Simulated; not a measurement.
## VO2: computed properties

All numbers below come from DFT PBE+U+D3(BJ), scalar-relativistic, plane waves, PAW.

Settings: cutoff 420 eV, Γ-centred mesh 10×10×6 on the computed 3-atom cell, Gaussian smearing of 0.02 eV; U_eff V 3.25 eV on the d shells (Löwdin-orthogonalised atomic orbitals); collinear spin from starting moments 0.91 0 0 μB.

The structure is relaxed at this level of theory with its symmetry kept. This form isn't the usual stable structure of the compound.

```
V O
1.0
     2.47944   -1.52433    0.04145
     2.47944    1.52433    0.04145
    -1.45348    0.00000    4.41630
V O
1 2
Direct
  0.00000 0.00000 0.00000
  0.73478 0.73478 0.21378
  0.26522 0.26522 0.78622
```

```
Space group                                                                                                                                 : C2/m (No. 12)
Volume per atom                                                                                                                             : 11.19 Å³
Kohn–Sham band gap                                                                                                                          : 1.03 eV, indirect from (0.031, 0.240, 0.104) to Γ (the valley at (0.000, 0.000, 0.036) lies within 0.03 eV, so the order isn't resolved)
Löwdin character of the top 1 eV of the valence band                                                                                        : O 2p 56 %, V 3d 42 %
Löwdin character of the lowest 1 eV of the conduction band                                                                                  : V 3d 83 %, O 2p 15 %
Electron masses at the edge by Cartesian direction of the standard setting (m_e; degenerate bands sorted by energy; no spin-orbit coupling) : x: 0.65; y: 0.83; z: over 30
Hole masses at the edge by Cartesian direction of the standard setting (m_e; degenerate bands sorted by energy; no spin-orbit coupling)     : x: 1.5; y: 0.85; z: 5.6
Bader charges (e)                                                                                                                           : V (1 in the cell) 2.16, O (2 in the cell) -1.08
Total moment                                                                                                                                : 1.00 μB per cell
Site moments (μB; atoms counted from 1 over the whole cell)                                                                                 : V (atom 1) 0.83, O (atom 2) -0.05, O (atom 3) -0.05
```

The state reached may not be the lowest one.

Only this magnetic start was tried.

Timing: 10 of the runs behind this (inputs of 3 atoms) needed 76 s to 2.8 min of wall time each (median 2.4 min), on one thread of Arm Neoverse V1. For example: PBE+U+D3(BJ) cell relaxation, 76 s; PBE+U+D3(BJ) single point, 2.3 min; PBE+U+D3(BJ) fixed-volume relaxation (6 runs), 2.3 to 2.8 min each. Launch command: `dft run input.yaml --threads 1 --pin off --max-ram 2560MiB --backend cpu --events-out ev --progress --plain --runs-dir out`. This isn't a like-for-like benchmark. The hosts were shared, and the program was a development build.
